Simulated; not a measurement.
Runs of the program on CdS. The structure is trigonal, space group P3m1 (No. 156). The conventional cell has a = 4.261 Å, b = 4.261 Å, c = 5.804 Å, α = 90.00°, β = 90.00°, γ = 120.00°. Cd (site symmetry 3m) is surrounded by 3 S at 2.46 Å. Around S (site symmetry 3m) lie 3 Cd at 2.46 Å. Measurements of this composition are mostly on another form, of space group No. 186.

```csv
task,level,k mesh,cutoff (eV),smearing,empty bands summed for spectra up to,optics k mesh,broadening,basis error allowed,mesh quality,gap on the mesh (eV),pressure (GPa)
single point,PBE,4 × 4 × 3,241,fermi-dirac 0.02 eV,-,-,-,0.002 eV/atom,coarse,1.46,-0.2
single point,PBE,7 × 7 × 5,262,gaussian 0.02 eV,-,-,-,0.001 eV/atom,not flagged,1.47,-0.2
single point,PBE,7 × 7 × 5,262,gaussian 0.05 eV,-,-,-,0.001 eV/atom,not flagged,1.47,-0.2
single point,PBE,7 × 7 × 5,262,gaussian 0.1 eV,-,-,-,0.001 eV/atom,not flagged,1.47,-0.2
optical spectrum,r2SCAN+D3(BJ),7 × 7 × 5,262,fixed,10 eV,10 × 10 × 7,0.2 eV,0.001 eV/atom,not flagged,(a),-
```

Alike in all rows: potentials or basis all-electron LAPW, scalar-relativistic; no spin polarisation; cell as given.

Estimate the missing entries.

(a) 1.91.

Caveats: some runs use coarse meshes; an odd mesh through Γ misses points on the zone boundary, where band edges often lie; local fields and the highest empty bands are left out, which lowers the real part by some percent in wide-gap crystals (some runs); spectra need much finer meshes, so this one isn't converged (some runs); independent-particle spectra lack excitons (some runs); the dispersion damping was fitted for another functional or another form of the correction (some runs).

A k mesh can miss the band edges, and the runs leave out spin-orbit coupling on Cd.

Time and hardware: 5 timed runs behind this (inputs of 2 atoms) needed 6.3 to 71 s of wall time each (median 19 s), on one thread of Intel Xeon at 2.7 GHz. Launch command: `dft run input.yaml --threads 1 --pin off --max-ram 3072MiB --backend cpu --events-out ev --progress --plain --runs-dir out`. The hosts were shared, and the program was a development build.
